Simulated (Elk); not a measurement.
The system is CdS (Greenockite).

```
CELL_PARAMETERS angstrom
4.15000 0.00000 0.00000
-2.07500 3.59401 0.00000
0.00000 0.00000 6.73700
ATOMIC_POSITIONS crystal
Cd 0.66667 0.33333 0.50000
Cd 0.33333 0.66667 0.00000
S 0.66667 0.33333 0.87500
S 0.33333 0.66667 0.37500
```

Base run:

```yaml
Program: Elk 11.2.3 (patched build)
Functional: TB-mBJ
Potentials_or_basis: APW+lo
rgkmax: 8
k_mesh: 7 × 7 × 4
Occupations: fermi-dirac, width 0.05 eV
Spin: no spin polarisation
```

Its results: band gap on the k mesh 2.77 eV, direct.

The run is repeated on the same cell with these changes: functional from TB-mBJ to LDA. What comes out?

Band gap on the k mesh 0.91 eV, direct.

Caveats: this is a model potential without an energy functional, so only levels have meaning (some runs).

Not every run made on this cell is shown here.

Wall time of the runs with 4 atoms in the input: LDA band structure, 23 s; TB-mBJ band structure, 2 min. They ran on 8 threads of Intel Xeon 6975P-C (Granite Rapids). The times give a sense of scale, and aren't a controlled comparison. The hosts were shared with other jobs.
